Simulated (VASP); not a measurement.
# Cd (R-3m) in VASP: settings compared

Aim: see how the results for Cd move with the level of theory and the settings. Levels: vdW-DF-cx, PBE0+D2, PBEsol, optB88-vdW, PBEsol+D3, RPBE. Tasks: density of states, band structure, equation of state, phonons.

Program: VASP 6.6.1. These are calculated values, not measurements. Logs are shortened: lines on timing, memory, paths and dates and some standing lists are left out, and cuts for length are marked.

### Step 1. Starting point

It takes space group R-3m (No. 166, trigonal). Conventional cell: a = 3.216 Å, b = 3.216 Å, c = 7.348 Å, α = 90.00°, β = 90.00°, γ = 120.00°. Cd (site symmetry -3m) has 12 Cd at 3.07 to 3.22 Å as nearest neighbours.

This isn't the form of Cd at room conditions, which is hcp.

### Step 2. Density of states, vdW-DF-cx (cell strained at random at fixed volume)

The input, POSCAR:

```
Cd
1.0
    1.6580570000      0.9096910000      2.4855890000
   -1.6142710000      0.9416870000      2.4447140000
    0.0496020000     -1.8017590000      2.4463440000
Cd
1
Direct
    0.0194320000      0.0338090000     -0.0283230000
```

The input, INCAR.step1:

```
  PREC = Accurate
  ENCUT = 600
  EDIFF = 1E-6
  ISMEAR = 2
  SIGMA = 0.1
  LREAL = False
  LASPH = True
  NELM = 60
  ALGO = Normal
  ISIF = 2
  LWAVE = False
  LCHARG = True
  GGA = CX
  LUSE_VDW = True
  AGGAC = 0.0
  NBANDS = 12
```

The input, KPOINTS.step1:

```
regular mesh
0
Gamma
  10 10 10
```

The input, INCAR.step2:

```
  PREC = Accurate
  ENCUT = 600
  EDIFF = 1E-6
  ISMEAR = -5
  SIGMA = 0.1
  LREAL = False
  LASPH = True
  NELM = 60
  ALGO = Normal
  ISIF = 2
  LWAVE = False
  LCHARG = False
  GGA = CX
  LUSE_VDW = True
  AGGAC = 0.0
  LORBIT = 11
  NBANDS = 12
  NEDOS = 1001
  ICHARG = 11
```

The input, KPOINTS.step2:

```
regular mesh
0
Gamma
  15 15 15
```

Potentials or basis: VASP PAW PBE potentials, release 64 (Cd).

Run with:

```bash
$ cat potpaw_PBE.64/Cd/POTCAR > POTCAR
$ cp INCAR.step1 INCAR
$ cp KPOINTS.step1 KPOINTS
$ mpirun -np 1 vasp_std > vasp.out
$ cp INCAR.step2 INCAR
$ cp KPOINTS.step2 KPOINTS
$ mpirun -np 1 vasp_std > vasp.out
```

OUTCAR:

```text
PREC = Accurate
   ENCUT = 600
   EDIFF = 1E-6
   ISMEAR = -5
   LREAL = False
   LASPH = True
   NELM = 60
   ISIF = 2
   GGA = CX
   LORBIT = 11
   ICHARG = 11

 ion  position               nearest neighbor table
   1  0.019  0.034  0.972-

  LATTYP: Found a triclinic cell.
 ALAT       =     5.6631232799
 B/A-ratio  =     0.5779036627
 C/A-ratio  =     0.7800703697
 COS(alpha) =     0.0023783620
 COS(beta)  =     0.4022046164
 COS(gamma) =     0.8764148062

  Lattice vectors:

 A1 = (  -4.9362010000,   2.7754420000,  -0.0425050000)
 A2 = (  -3.2723280000,   0.0319960000,  -0.0408750000)
 A3 = (  -0.0058160000,   3.6531370000,   2.4839590000)

Analysis of symmetry for initial positions (statically):
=====================================================================
 Subroutine PRICEL returns:
 Original cell was already a primitive cell.

 Routine SETGRP: Setting up the symmetry group for a
 triclinic supercell.

 Subroutine GETGRP returns: Found  2 space group operations
 (whereof  1 operations were pure point group operations)
 out of a pool of  2 trial point group operations.

The static configuration has the point symmetry C_1 .
 The point group associated with its full space group is S_2 .

Analysis of symmetry for dynamics (positions and initial velocities):
=====================================================================
 Subroutine PRICEL returns:
 Original cell was already a primitive cell.

 Routine SETGRP: Setting up the symmetry group for a
 triclinic supercell.

 Subroutine GETGRP returns: Found  2 space group operations
 (whereof  1 operations were pure point group operations)
 out of a pool of  2 trial point group operations.

The dynamic configuration has the point symmetry C_1 .
 The point group associated with its full space group is S_2 .

 Subroutine INISYM returns: Found  2 space group operations
 (whereof  1 operations are pure point group operations),
 and found     1 'primitive' translations

----------------------------------------------------------------------------------------

                                     Primitive cell

  volume of cell :      21.9391

  direct lattice vectors                    reciprocal lattice vectors
     1.658057000  0.909691000  2.485589000     0.305777501  0.185528548  0.130443860
    -1.614271000  0.941687000  2.444714000    -0.305566630  0.179264051  0.138225586
     0.049602000 -1.801759000  2.446344000    -0.005319847 -0.367649460  0.138103288

  length of vectors
     3.123274469  3.077218193  3.038650164     0.380705034  0.380279999  0.392768309

[... 128 lines left out ...]
  Fermi-wavevector in a.u.,A,eV,Ry     =   1.338841  2.530043 24.388393  1.792496
  Thomas-Fermi vector in A             =   2.467280
   LORBIT       =     11    0 simple, 1 ext, 2 COOP (PROOUT), +10 PAW based schemes
   GGA     = CX    functional components
   LHFCALC =     F    Hartree Fock is set to
   AEXX    =    0.0000 exact exchange contribution
   IVDW_NL    =     1    kernel type
   BPARAM     = 6.3000
   IVDW    =     0    specifies the selected vdW correction
   LEPSILON=     F    determine dielectric tensor
   LRPA    =     F    only Hartree local field effects (RPA)
 non-spin polarized calculation
 Fermi weights with tetrahedron method with Bloechl corrections
  energy-cutoff  :      600.00
  volume of cell :       21.94
 maximum number of plane-waves:       751
 NGX is ok and might be reduce to    28

Total vdW correction in eV:      2.4513626

 number of electron      11.9999998 magnetization

 Free energy of the ion-electron system (eV)
  ---------------------------------------------------
  ext. energy  EPLUGINS =         0.00000000
  ---------------------------------------------------
  free energy    TOTEN  =         2.32500127 eV

  energy without entropy =        2.32500127  energy(sigma->0) =        2.32500127

 E-fermi :   2.6192     XC(G=0): -11.0799

 val. band max:        2.8299485749   @ k =   0.4667  -0.2667   0.1333
 cond. band min:       2.2468182018   @ k =   0.0667  -0.2000   0.4667
 fundamental gap:     -0.5831303731
 Fermi energy:         2.6191937965

 k-point     1 :       0.0000    0.0000    0.0000
  band No.  band energies     occupation
      1      -6.5893      2.00000
      2      -6.5090      2.00000
      3      -6.3263      2.00000
      4      -6.1026      2.00000
      5      -6.0173      2.00000
      6      -5.9374      2.00000
      7      15.9496      0.00000
      8      16.2844      0.00000
      9      17.6176      0.00000
     10      19.4338      0.00000
     11      19.9404      0.00000
     12      20.4111      0.00000
[... 571 lines left out ...]
 k-point    40 :       0.0667    0.2000   -0.0000
  band No.  band energies     occupation
      1      -6.6534      2.00000
      2      -6.4429      2.00000
      3      -6.2423      2.00000
      4      -6.0558      2.00000
      5      -5.9165      2.00000
      6      -5.1319      2.00000
      7      10.7456      0.00000
      8      16.1135      0.00000
      9      17.0280      0.00000
     10      17.4321      0.00000
     11      19.1342      0.00000
     12      21.2625      0.00000

 [... further k-points ...]

------------------------ aborting loop because EDIFF is reached ----------------------------------------

 total charge

# of ion       s       p       d       tot
------------------------------------------
    1        0.542   0.282   9.486  10.310

  FORCE on cell =-STRESS in cart. coord.  units (eV):
  Direction    XX          YY          ZZ          XY          YZ          ZX
  --------------------------------------------------------------------------------------
  -------------------------------------------------------------------------------------
  Total       -0.1534986     -0.2067355     -0.3146065      0.0407480      0.0360899     -0.0729387
  in kB      -11.2097659    -15.0975784    -22.9752311      2.9757657      2.6355879     -5.3266024
  external PRESSURE =     -16.4275251 kB  Pullay stress =       0.0000000 kB

 VOLUME and BASIS-vectors are now :
 -----------------------------------------------------------------------------
  energy-cutoff  :      600.00
  volume of cell :       21.94
      direct lattice vectors                 reciprocal lattice vectors
     1.658057000  0.909691000  2.485589000     0.305777501  0.185528548  0.130443860
    -1.614271000  0.941687000  2.444714000    -0.305566630  0.179264051  0.138225586
     0.049602000 -1.801759000  2.446344000    -0.005319847 -0.367649460  0.138103288

 POSITION                                       TOTAL-FORCE (eV/Angst)
 -----------------------------------------------------------------------------------
      0.02584     -1.70121      2.50801         0.000000      0.000000      0.000000
 -----------------------------------------------------------------------------------
    total drift:                                0.000002      0.000006      0.000005

  FREE ENERGIE OF THE ION-ELECTRON SYSTEM (eV)
  ---------------------------------------------------
  free  energy   TOTEN  =         2.3250012707 eV

  energy  without entropy=        2.3250012707  energy(sigma->0) =        2.32500127

Total vdW correction in eV:      2.4513626

 total charge

# of ion       s       p       d       tot
------------------------------------------
    1        0.542   0.282   9.486  10.310
```

OSZICAR.step1:

```text
N       E                     dE             d eps       ncg     rms          rms(c)
DAV:   1     0.814661021443E+02    0.81466E+02   -0.74085E+03 12408   0.111E+03
DAV:   2     0.370659659815E+01   -0.77760E+02   -0.73858E+02 13124   0.254E+02
DAV:   3     0.225898318150E+01   -0.14476E+01   -0.14467E+01 14468   0.388E+01
DAV:   4     0.225703163678E+01   -0.19515E-02   -0.19515E-02 13416   0.142E+00
DAV:   5     0.225702700849E+01   -0.46283E-05   -0.46285E-05 14528   0.685E-02    0.290E+00
DAV:   6     0.231861103355E+01    0.61584E-01   -0.16324E-01 14196   0.518E+00    0.236E+00
DAV:   7     0.232232426597E+01    0.37132E-02   -0.12140E-02 14212   0.113E+00    0.125E+00
DAV:   8     0.232256083212E+01    0.23657E-03   -0.15747E-03 12512   0.521E-01    0.568E-02
DAV:   9     0.232253371463E+01   -0.27117E-04   -0.10565E-05 14576   0.265E-02    0.136E-02
DAV:  10     0.232252522710E+01   -0.84875E-05   -0.73442E-06 12528   0.276E-02    0.175E-03
DAV:  11     0.232252524738E+01    0.20282E-07   -0.20656E-08  6884   0.165E-03
   1 F= 0.23225252E+01 E0= 0.23224924E+01  d E =0.131365E-03
```

Run time: 3.3 min. Hardware: 1 thread of Intel Xeon Platinum 8559C (Emerald Rapids), shared host; peak memory 0.74 GiB.

What came out:

| Quantity | Value |
| --- | --- |
| Valence electrons inside the program's atomic spheres | Cd 10.31 |

Levels at points of the mesh, in eV from the Fermi level:
```
           k point  band 4  band 5  band 6  band 7  band 8  band 9
(0.00, 0.00, 0.00)   -8.72   -8.64   -8.56   13.33   13.67   15.00
```

States per cell in windows of 1 eV (zero at the Fermi level; states under -8 eV left out):
```tsv
from (eV)	total	Cd1_p	Cd1_s	Cd1_d
-8.0	0.12	0.00	0.04	0.01
-7.0	0.16	0.01	0.05	0.01
-6.0	0.21	0.02	0.06	0.02
-5.0	0.23	0.03	0.06	0.02
-4.0	0.26	0.04	0.07	0.02
-3.0	0.31	0.05	0.07	0.02
-2.0	0.32	0.06	0.07	0.02
-1.0	0.36	0.07	0.07	0.03
0.0	0.33	0.06	0.06	0.03
1.0	0.39	0.07	0.08	0.03
2.0	0.39	0.07	0.08	0.03
3.0	0.45	0.10	0.07	0.04
4.0	0.46	0.11	0.06	0.04
5.0	0.52	0.14	0.05	0.05
6.0	0.56	0.16	0.04	0.05
7.0	0.58	0.17	0.03	0.05
```

Caveat: the PAW data sets were made with another functional, which shifts forces and pressure a little; tetrahedron occupations give inexact forces and stress in metals.

### Step 3. Band structure, PBE0+D2

The input, POSCAR:

```
Cd
1.0
    1.6080291515      0.9283960635      2.4492874100
   -1.6080291515      0.9283960635      2.4492874100
    0.0000000000     -1.8567921270      2.4492874100
Cd
1
Direct
    0.0000000000      0.0000000000      0.0000000000
```

The input, INCAR.step1:

```
PREC = Accurate
ENCUT = 520
EDIFF = 1E-5
ISMEAR = 1
SIGMA = 0.2
LREAL = False
LASPH = True
NELM = 100
ALGO = Normal
ISIF = 2
LWAVE = True
LCHARG = False
NELECT = 11.0
NBANDS = 30
GGA = PE
```

The input, INCAR.step2:

```
PREC = Accurate
ENCUT = 520
EDIFF = 1E-6
ISMEAR = 1
SIGMA = 0.2
LREAL = False
LASPH = True
NELM = 100
ALGO = Normal
ISIF = 2
LWAVE = False
LCHARG = False
GGA = PE
LHFCALC = True
AEXX = 0.25
PRECFOCK = Fast
IVDW = 1
NELECT = 11.0
NBANDS = 30
ISTART = 1
```

The input, KPOINTS:

```
regular mesh
0
Gamma
  5 5 5
```

The input, KPOINTS_OPT:

```
path GLB1,BZGX,QFP1Z,LP
12
line-mode
reciprocal
 0.0000000000  0.0000000000  0.0000000000  G
 0.5000000000  0.0000000000  0.0000000000  L

 0.5000000000  0.0000000000  0.0000000000  L
 0.5000000000  0.2624512957 -0.2624512957  B1

 0.7375487043  0.5000000000  0.2624512957  B
 0.5000000000  0.5000000000  0.5000000000  Z

 0.5000000000  0.5000000000  0.5000000000  Z
 0.0000000000  0.0000000000  0.0000000000  G

 0.0000000000  0.0000000000  0.0000000000  G
 0.3812256478  0.0000000000 -0.3812256478  X

 0.6187743522  0.3812256478  0.0000000000  Q
 0.5000000000  0.5000000000  0.0000000000  F

 0.5000000000  0.5000000000  0.0000000000  F
 0.6187743522  0.6187743522  0.2624512957  P1

 0.6187743522  0.6187743522  0.2624512957  P1
 0.5000000000  0.5000000000  0.5000000000  Z

 0.5000000000  0.0000000000  0.0000000000  L
 0.7375487043  0.3812256478  0.3812256478  P
```

Potentials or basis: VASP PAW PBE potentials, release 54 (Cd).

Run with:

```bash
$ cat potpaw_PBE.54/Cd/POTCAR > POTCAR
$ cp INCAR.step1 INCAR
$ mpirun -np 1 vasp_std > vasp.out
$ cp INCAR.step2 INCAR
$ mpirun -np 1 vasp_std > vasp.out
```

OUTCAR:

```text
PREC = Accurate
   ENCUT = 520
   EDIFF = 1E-6
   ISMEAR = 1
   LREAL = False
   LASPH = True
   NELM = 100
   ISIF = 2
   GGA = PE
   LHFCALC = True
   AEXX = 0.25
   PRECFOCK = Fast
   IVDW = 1
   NELECT = 11.0
   ISTART = 1
  IVDW =   1

 ion  position               nearest neighbor table
   1  0.000  0.000  0.000-

  LATTYP: Found a trigonal (rhomboedric) cell.
 ALAT       =     3.0735461310
 COS(alpha) =     0.4525576903

  Lattice vectors:

 A1 = (   1.6080291515,   0.9283960635,   2.4492874100)
 A2 = (  -1.6080291515,   0.9283960635,   2.4492874100)
 A3 = (   0.0000000000,  -1.8567921270,   2.4492874100)

Analysis of symmetry for initial positions (statically):
=====================================================================
 Subroutine PRICEL returns:
 Original cell was already a primitive cell.

 Routine SETGRP: Setting up the symmetry group for a
 trigonal (rhombohedral) supercell.

 Subroutine GETGRP returns: Found 12 space group operations
 (whereof 12 operations were pure point group operations)
[... 162 lines left out ...]

  energy without entropy =       -2.71668742  energy(sigma->0) =       -2.71844017

 E-fermi :   0.6364     XC(G=0):  -7.8753

 val. band max:        0.6166322068   @ k =   0.4000   0.4000   0.0000
 cond. band min:       2.1166597438   @ k =  -0.4000   0.2000  -0.0000
 fundamental gap:      1.5000275370
 Fermi energy:         0.6364335284

 k-point     1 :       0.0000    0.0000    0.0000
  band No.  band energies     occupation
      1      -8.2344      2.00000
      2      -8.2344      2.00000
      3      -8.0215      2.00000
      4      -7.6800      2.00000
      5      -7.6800      2.00000
      6      -6.2972      2.00000
[... 356 lines left out ...]
      3      -7.9279      2.00000
      4      -7.5782      2.00000
      5      -7.3488      2.00000
      6       2.9048     -0.00000
[... 9 lines left out ...]
     16      31.6140      0.00000
     17      40.2664      0.00000
 [bands above 17 left out]

------------------------ aborting loop because EDIFF is reached ----------------------------------------

  DFT-D2 method for vdW energy calculation

  Number of pair interactions contributing to vdW energy:   23898

  Edisp (eV):   -0.48668

  FORCE on cell =-STRESS in cart. coord.  units (eV):
  Direction    XX          YY          ZZ          XY          YZ          ZX
  --------------------------------------------------------------------------------------
  -------------------------------------------------------------------------------------
  Total      -5.86465    -5.86465    -5.04039     0.00000     0.00000     0.00000
  in kB    -428.28661  -428.28661  -368.09192     0.00000     0.00000     0.00000
  external pressure =     -408.22 kB  Pullay stress =        0.00 kB

 VOLUME and BASIS-vectors are now :
 -----------------------------------------------------------------------------
  energy-cutoff  :      520.00
  volume of cell :       21.94
      direct lattice vectors                 reciprocal lattice vectors
     1.608029152  0.928396064  2.449287410     0.310939637  0.179521083  0.136094005
    -1.608029152  0.928396064  2.449287410    -0.310939637  0.179521083  0.136094005
     0.000000000 -1.856792127  2.449287410     0.000000000 -0.359042166  0.136094005

 POSITION                                       TOTAL-FORCE (eV/Angst)
 -----------------------------------------------------------------------------------
      0.00000      0.00000      0.00000         0.000000     -0.000000      0.000000
 -----------------------------------------------------------------------------------
    total drift:                                0.000000      0.000000     -0.000000

  FREE ENERGIE OF THE ION-ELECTRON SYSTEM (eV)
  ---------------------------------------------------
  free  energy   TOTEN  =        -3.2059926103 eV

  energy  without entropy=       -3.2033634899  energy(sigma->0) =       -3.20511624
```

OUTCAR.step1:

```text
PREC = Accurate
   ENCUT = 520
   EDIFF = 1E-5
   ISMEAR = 1
   LREAL = False
   LASPH = True
[... 592 lines left out ...]
 POSITION                                       TOTAL-FORCE (eV/Angst)
 -----------------------------------------------------------------------------------
      0.00000      0.00000      0.00000         0.000000     -0.000000     -0.000000
 -----------------------------------------------------------------------------------
    total drift:                                0.000000     -0.000000      0.000000

  FREE ENERGIE OF THE ION-ELECTRON SYSTEM (eV)
  ---------------------------------------------------
  free  energy   TOTEN  =        -2.5092342586 eV

  energy  without entropy=       -2.5066051383  energy(sigma->0) =       -2.50835789
```

Run time: 18 min. Hardware: 1 thread of Intel Xeon Platinum 8559C (Emerald Rapids), shared host; peak memory 0.18 GiB.

These settings aren't checked as converged: the numbers below hold their error.

Results:

```
Free energy                : -3.2060 eV
Dispersion energy per atom : -0.487 eV
```

Caveat: the k mesh is coarse (spacing up to 0.48 Å⁻¹), so the values aren't converged, least of all with exact exchange; the cell is charged against a uniform background, so pressure and absolute levels hang on convention; an unscreened hybrid on a path of extra k points without a Coulomb cutoff has errors near the mesh points, so the bands along the path aren't reliable; atom-pairwise D2, TS and ULG terms overbind metals; the pressure on the cell as given is tens of GPa; the PAW data sets were made with another functional, which shifts forces and pressure a little; pairwise dispersion overbinds metals, which lowers pressure and volume.

[end of part 1 of 3]
